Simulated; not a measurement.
## CrN: the effect of functional

CrN:

```
CELL_PARAMETERS angstrom
0.00000 2.21443 2.21443
2.21443 0.00000 2.21443
2.21443 2.21443 0.00000
ATOMIC_POSITIONS crystal
Cr 0.75000 0.75000 0.75000
N 0.00000 0.00000 0.00000
```

The cell comes from a database or a generator and needn't be the stable form of this composition.

The cell isn't the ideal one: volume scaled by 1.02.

Alike in all runs:

```yaml
Program: an electronic-structure code
Task: single point
Potentials_or_basis: built-in PAW
k_mesh: 10 × 10 × 10
Occupations: fermi-dirac, width 0.05 eV
Spin: collinear spin, ferromagnetic start
Starting_moments: "[3.0, 0.0] μB"
```

Task: One run gave: pressure -5.4 GPa; moment 2.17 μB. Which functional did it use?
A. PBEsol
B. LDA
C. r2SCAN

Result: C.

```csv
functional,cutoff,pressure (GPa),moment (μB)
LDA,420 eV (not typed: the program's choice for these potentials),-20.7,1.78
PBEsol,420 eV (not typed: the program's choice for these potentials),-13.2,1.91
r2SCAN,500 eV (not typed: the program's choice for these potentials),-5.4,2.17
```

Caveats: a cell with one magnetic atom can't hold antiferromagnetic order, which such compounds often take; the PAW data sets come from PBE, with cores solved anew for the run's functional, which leaves a small shift of forces and pressure; the magnetic or orbital state may not be the lowest (some runs).

Wall-clock times with 2 atoms in the input: PBEsol single point, 4.7 s; LDA single point, 5.5 s; r2SCAN single point, 9.2 s. They ran on one thread of Intel Xeon at 2.3 GHz. Launch command: `dft run input.yaml --threads 1 --pin off --max-ram 3584MiB --backend cpu --events-out ev --progress --plain --runs-dir out`. Each time covers all that its run computed. The hosts were shared, so the times are rough. The program was a development build.
